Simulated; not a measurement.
## Ag₃Au: what symmetry allows forces and stress to be

```xyz
4
Lattice="-2.0595 2.0595 4.0976 2.0595 -2.0595 4.0976 2.0595 2.0595 -4.0976" Properties=species:S:1:pos:R:3 pbc="T T T"
Ag    0.0000    2.2095    2.0488
Ag    2.0595    0.0000    2.0488
Ag    0.0000    0.0000    4.0976
Au    0.0000    0.0000    0.0000
```

All numbers below come from DFT PBE, scalar-relativistic, plane waves, PAW.

Settings: cutoff 420 eV, Γ-centred mesh 12×12×12 on the computed 4-atom cell, Gaussian smearing of 0.10 eV; no spin polarisation.

This distorted cell has space group Cm, with 2 operations.

Task: Without a calculation: in which directions can each atom feel a force?

Result: A force must be left unchanged by every operation that keeps its atom in place, so it lies in the space that those operations leave fixed. Atoms that the group maps onto each other feel forces of one size.
```
atom site symmetry operations at the site equivalent to atom allowed force (Cartesian)
 Ag1              m                       2                   1  in the plane normal to (1.00, 0.00, 0.00)
 Ag2              m                       2                   2  in the plane normal to (1.00, 0.00, 0.00)
 Ag3              m                       2                   3  in the plane normal to (1.00, 0.00, 0.00)
 Au4              m                       2                   4  in the plane normal to (1.00, 0.00, 0.00)
```

That leaves 8 independent force components of 12, tied by 2 conditions that the forces sum to zero, so 6 remain. A relaxation in this cell that keeps the symmetry moves the atoms in these directions alone.

Task: And the stress tensor?

Result: It must be invariant under the point group, which leaves 4 independent components: xz, xy vanish.

Task: Do the computed values obey this?

Result: Yes. Forces (eV/Å):
```
Ag1  0.000 -0.790  0.013
Ag2  0.000  0.393  0.000
Ag3  0.000  0.192  0.068
Au4  0.000  0.206 -0.082
```

Stress (GPa, compression positive, xx yy zz yz xz xy): 3.37 3.47 3.64 -0.11 0.00 0.00. The program imposes the same operations on density, forces and stress, so this confirms the analysis and is no independent test of the calculation.

Spin–orbit coupling is left out, which can shift energies with elements as heavy as these.

Cost: the PBE single point behind this (4 atoms in its input) needed 2.4 min (wall time) on one thread (processor not recorded). The program was a development build.
